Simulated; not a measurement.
Input deck for the program, then the block of the output on the nuclei.

The cell is a Materials Project structure (computed, not necessarily an observed phase).

```yaml
crystal:
  lattice:
    - [3.0517159765, 1.7619090405, 4.4918642933]
    - [-3.0517159765, 1.7619090405, 4.4918642933]
    - [0.0, -3.523818081, 4.4918642933]
  atoms:
    - { symbol: Na, position: [0.623782, 0.623782, 0.623782] }
    - { symbol: Te, position: [0.997182, 0.997182, 0.997182] }
    - { symbol: H, position: [0.983524, 0.54478, 0.044963] }
    - { symbol: H, position: [0.54478, 0.044963, 0.983524] }
    - { symbol: H, position: [0.044963, 0.983524, 0.54478] }
    - { symbol: H, position: [0.20118, 0.382191, 0.679367] }
    - { symbol: H, position: [0.382191, 0.679367, 0.20118] }
    - { symbol: H, position: [0.679367, 0.20118, 0.382191] }
    - { symbol: O, position: [0.935205, 0.64306, 0.176437] }
    - { symbol: O, position: [0.64306, 0.176437, 0.935205] }
    - { symbol: O, position: [0.176437, 0.935205, 0.64306] }
    - { symbol: O, position: [0.028994, 0.366075, 0.842299] }
    - { symbol: O, position: [0.366075, 0.842299, 0.028994] }
    - { symbol: O, position: [0.842299, 0.028994, 0.366075] }
    - { symbol: F, position: [0.443863, 0.443863, 0.443863] }
kpoints:
  mp_grid: { grid: [4, 4, 4] }
scf:
  occupations: { method: fermi_dirac, width: 0.02 }
hamiltonian:
  xc: pbe
  pseudopotentials: { kind: paw_fr }
output:
  forces: true
  stress: true
  populations: true
  efg:
    quadrupole_moments_barn: { Na: 0.104, H: 0.00285783, O: -0.02558 }
    contact_densities: true
magnetization:
  noncollinear: true
  spin_orbit: true
```

```sh
dft run input.yaml --threads 1 --pin off --max-ram 2560MiB --backend cpu --events-out ev --progress --plain --runs-dir out
```

Of the output, the block on the nuclei alone is shown; the set-up, the SCF iterations, energies, forces and stress are cut. One atom of each set with nearly equal values is shown.

```
--- PAW observables at the nuclei: V_zz in 10²¹ V/m², potentials from the cell's mean, atoms counted from 1 ---
  atom   1  Na V_zz =    +0.145360   η = 0.0000   by run symmetry: allowed   C_q = +0.3655 MHz
            electrostatic potential = -977.233600 V   contact ρ = 5904.156165 e/Å³
  atom   2  Te V_zz =    -2.914541   η = 0.0000   by run symmetry: allowed
            electrostatic potential = -8646.521025 V   contact ρ = 1473029.555600 e/Å³
  atom   3  H  V_zz =    +2.910244   η = 0.1305   by run symmetry: allowed   C_q = +0.2011 MHz
            electrostatic potential = -36.196184 V   contact ρ = 2.735882 e/Å³
  atom   6  H  V_zz =    +2.123816   η = 0.1458   by run symmetry: allowed   C_q = +0.1468 MHz
            electrostatic potential = -36.082924 V   contact ρ = 2.549753 e/Å³
  atom   9  O  V_zz =   -12.671808   η = 0.9087   by run symmetry: allowed   C_q = +7.8378 MHz
            electrostatic potential = -618.268520 V   contact ρ = 2157.015351 e/Å³
  atom  12  O  V_zz =   -11.778578   η = 0.9311   by run symmetry: allowed   C_q = +7.2853 MHz
            electrostatic potential = -618.120585 V   contact ρ = 2156.880325 e/Å³
  atom  15  F  V_zz =    -4.967400   η = 0.0000   by run symmetry: allowed
            electrostatic potential = -735.964662 V   contact ρ = 3127.438142 e/Å³
```

Hardware: 1 thread of Arm Neoverse V1 (aarch64; 8 cores open to the job, memory cap 2.5 GiB, no GPU), a shared host with a load of 0.3 a core. Wall time 2.1 min, CPU time 2.2 min, peak memory 0.96 GiB.
